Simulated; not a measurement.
## TiAu under changes of volume

One of the cells (17.228 Å³/atom); the others are scaled copies at fixed shape and fractional positions:

```
Au Ti
1.0
     3.25400    0.00000    0.00000
     0.00000    3.25400    0.00000
     0.00000    0.00000    3.25400
Au Ti
1 1
Direct
  0.00000 0.00000 0.00000
  0.50000 0.50000 0.50000
```

Measurements of this composition are mostly on another form, of space group No. 51.

- Program: an electronic-structure code
- Functional: PBEsol
- Potentials or basis: all-electron LAPW, scalar-relativistic
- Cutoff: 244 eV (chosen from the basis error)
- Basis error allowed: 0.001 eV/atom
- k mesh: 8 × 8 × 8
- Occupations: fermi-dirac, width 0.05 eV
- Spin: no spin polarisation

```tsv
volume (Å³/atom)	energy over the lowest point (meV/atom)	pressure (GPa)
16.194	5.99	4.8
16.538	0.00	1.1
16.883	1.38	-2.1
17.228	9.29	-5.0
17.572	?	?
17.917	41.87	-9.8
18.261	65.31	-11.8
```

Question: What does the run at 17.572 Å³/atom give?

Answer: Energy over the lowest point 23.00 meV/atom; pressure -7.5 GPa.

Worked out: A Birch-Murnaghan fit of order 3 (a polynomial in V^(-2/3)) to the other rows has its minimum at 16.64 Å³/atom with B0 = V·E''(V) = 159 GPa and B' = 4.7. It gives 22.98 meV/atom at 17.572 Å³/atom, against the run's 23.00, and -dE/dV = -7.6 GPa, against -7.5.

Energies are extrapolated to zero smearing.

Run times: 7 timed runs behind this (PBEsol single point; inputs of 2 atoms) needed 26 to 31 s of wall time each (median 30 s), on one thread of Intel Xeon at 2.5 GHz (Skylake/Cascade Lake). Launch command: `dft run input.yaml --threads 1 --pin off --max-ram 3072MiB --backend cpu --events-out ev --progress --plain --runs-dir out`. The hosts were shared with other jobs. The program was a development build.
